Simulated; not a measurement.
# CuBiSeO: do energies and stresses tell the same story?

Computed with DFT PBE+U, scalar-relativistic, plane waves, PAW.

Cutoff 420 eV; k points 10×10×4 on the computed 8-atom cell (Γ-centred); Gaussian smearing, width 0.02 eV; U_eff Cu 4.00 eV on the d shells (Löwdin-orthogonalised atomic orbitals); no spin polarisation.

Relaxed cell: P4/nmm, a = 3.957 Å, b = 3.957 Å, c = 9.131 Å, α = 90.00°, β = 90.00°, γ = 90.00°, 8 atoms in the primitive cell. Whether it is the stable form of this composition wasn't checked.

Energies at zero smearing and pressures from the stress tensor, at volumes with shape and atoms relaxed:
| V (Å³/atom) | E − E(first) (meV/atom) | P (GPa) |
| --- | --- | --- |
| 15.731 | 0.00 | 12.96 |
| 16.267 | -36.38 | 8.87 |
| 16.803 | -60.07 | 5.39 |
| 17.340 | -73.08 | 2.46 |
| 17.876 | -77.11 | 0.00 |
| 18.412 | -73.64 | -2.04 |
| 18.949 | -63.86 | -3.76 |
| 19.664 | -42.83 | -5.60 |

Question: Check P = −dE/dV between neighbouring volumes, and get the bulk modulus from the pressures alone.

Answer: With 1 eV/Å³ = 160.2 GPa:
```
middle V (Å³/atom)  −ΔE/ΔV (GPa) mean P (GPa)
            15.999        10.869        10.918
            16.535         7.076         7.133
            17.072         3.888         3.928
            17.608         1.205         1.233
            18.144        -1.038        -1.018
            18.680        -2.922        -2.899
            19.306        -4.712        -4.676
```

The two differ by 0.06 GPa at most. The mean of two end pressures misses the average over a step by about ΔV² P″/12, up to 0.06 GPa here; with that taken off 0.01 GPa remains. Around V = 17.876 Å³/atom, the two neighbours give B = −V ΔP/ΔV = 17.876 × 4.50 / 1.073 = 75.0 GPa, against B0 = 74.4 GPa from the Birch–Murnaghan fit of the energies.

Spin-orbit coupling is left out, which matters for the bands of heavy elements.

A ferromagnetic start lost its moments in a first run, so spin was left out; other magnetic orders weren't tried.

Cost: 9 runs of about 13 core-minutes in all, on AMD EPYC 9R45 (Zen 5) (shared hosts).